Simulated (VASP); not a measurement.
A run of VASP 6.6.1:

File INCAR:

```
ALGO = Normal ; EDIFF = 1E-6
ENCUT = 520 ; GGA = PE
ISIF = 2 ; ISMEAR = 0
LASPH = True ; LCHARG = False
LREAL = False ; LWAVE = False
NBANDS = 16 ; NELM = 100
PREC = Accurate ; SIGMA = 0.05
```

KPOINTS

```
k-points
0
Gamma
  8 8 8
```

File POSCAR:

```
CdTe
1.0
    0.7812336247      3.6394054226      3.6394054226
    3.6394054226      0.7812336247      3.6394054226
    3.6394054226      3.6394054226      0.7812336247
Cd Te
1 1
Direct
    0.0000000000      0.0000000000      0.0000000000
    0.7500000000      0.7500000000      0.7500000000
```

Potentials or basis: VASP PAW PBE potentials, release 64 (Cd, Te).

Run with:

```console
$ cat potpaw_PBE.64/Cd/POTCAR potpaw_PBE.64/Te/POTCAR > POTCAR
$ mpirun -np 1 vasp_std > vasp.out
```

Hardware: 1 thread of Intel(R) Xeon(R) Platinum 8488C (Sapphire Rapids), on a shared host.

**Question.** How long does it take, and how much memory?

**Answer.** Run time: 67 s on 1 thread of Intel(R) Xeon(R) Platinum 8488C (Sapphire Rapids) (shared host), peak memory 0.27 GiB. Counts: scf iterations 12, k points 65.
